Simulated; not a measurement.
Write the native input for the program that does the following.

* Task: relaxation of cell and atoms
* Functional: PBEsol
* Potentials or basis: built-in PAW
* Cutoff: 420 eV (not typed: the program's choice for these potentials)
* k mesh: 7 × 7 × 7
* Occupations: fermi-dirac, width 0.05 eV
* Spin: no spin polarisation

Crystal: LaTiO3.

```xyz
5
Lattice="3.9200 0.0000 0.0000 0.0000 3.9200 0.0000 0.0000 0.0000 3.9200" Properties=species:S:1:pos:R:3 pbc="T T T"
La    0.0000    0.0000    0.0000
Ti    1.9600    1.9600    1.9600
O     1.9600    0.0000    1.9600
O     0.0000    1.9600    1.9600
O     1.9600    1.9600    0.0000
```

Measurements of this composition are mostly on another form, of space group No. 62.

These files were run (other wordings do the same):

input.yaml

```yaml
crystal:
  lattice:
    - [3.92, 0.0, 0.0]
    - [0.0, 3.92, 0.0]
    - [0.0, 0.0, 3.92]
  atoms:
    - { symbol: La, position: [0.0, 0.0, 0.0] }
    - { symbol: Ti, position: [0.5, 0.5, 0.5] }
    - { symbol: O, position: [0.5, 0.0, 0.5] }
    - { symbol: O, position: [0.0, 0.5, 0.5] }
    - { symbol: O, position: [0.5, 0.5, 0.0] }
hamiltonian:
  xc: pbesol
  pseudopotentials: { kind: paw }
kpoints:
  mp_grid: { grid: [7, 7, 7] }
scf:
  occupations: { method: fermi_dirac, width: 0.05 }
output:
  forces: true
  stress: true
  eigenvalues: true
relax:
  f_tol: 0.01
  max_steps: 40
  cell: { stress_tol: 0.05 }
```

Potentials or basis: built-in PAW.

Command:

```sh
$ dft run input.yaml --threads 2 --pin off --max-ram 5632MiB --backend cpu --events-out ev --progress --plain --runs-dir out
```

Results of the run:

- Relaxed volume: 11.91 Å³/atom
- Relaxed cell: a = 3.906 Å, b = 3.906 Å, c = 3.906 Å, α = 90.00°, β = 90.00°, γ = 90.00°
- Space group after relaxing (to 0.05 Å): Pm-3m (No. 221)
- Energy gained by relaxing: 0.9 meV/atom
- Ionic steps: 6
- Pressure after relaxing: 0.0 GPa
- Band gap on the k mesh: none (metal or under the smearing width)

Caveat: the plane-wave basis is chosen anew once the cell has moved, so the energies of steps on either side of that aren't comparable; the pressure holds a Pulay correction of +0.6 GPa for the finite cutoff; an odd number of electrons without spin polarisation forces a metal; a magnetic or distorted state may lie lower; semilocal functionals often make such compounds metallic where correlation or magnetic order opens a gap, which also shifts bond lengths; the PAW data sets come from PBE, with cores solved anew for the run's functional, which leaves a small shift of forces and pressure.

Run time: 9.1 s on 2 threads of Arm Neoverse V1, on a shared host, peak memory 0.38 GiB.
